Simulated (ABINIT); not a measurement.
The system is BeSe.

```
Se Be
1.0
     0.00000    2.53500    2.53500
     2.53500    0.00000    2.53500
     2.53500    2.53500    0.00000
Se Be
1 1
Direct
  0.75000 0.75000 0.75000
  0.00000 0.00000 0.00000
```

Base run:

- Program: ABINIT 10.8.3 (patched build)
- Functional: PBE
- Potentials or basis: SG15 NC PBE v1.2
- Cutoff: 599 eV
- k mesh: 6 × 6 × 6
- Occupations: fixed
- Spin: no spin polarisation

Its results: band gap on the k mesh 2.51 eV, indirect (least direct gap 4.68 eV); pressure 5.3 GPa.

Q: The run is repeated on the same cell with these changes: functional from PBE to HSE06. What comes out?

A: Band gap on the k mesh 3.34 eV, indirect (least direct gap 5.78 eV); pressure 4.4 GPa.

HSE06 gives the wider gap, since exact exchange removes part of the self-interaction.

Caveats: Libxc's HSE differs a little from that of other programs (some runs); the potentials were made for another functional, which shifts forces and pressure (some runs).

A k mesh can miss the band edges.

Wall times with 2 atoms in the input: PBE single point, 0.74 s; HSE06 single point, 93 s. They ran on 8 MPI ranks of AMD EPYC 9R45 (Zen 5). Launch command: `mpirun --bind-to none -np 8 abinit run.abi > log 2>&1`. The times give a sense of scale, and aren't a controlled comparison. The hosts were shared, so the times are rough.
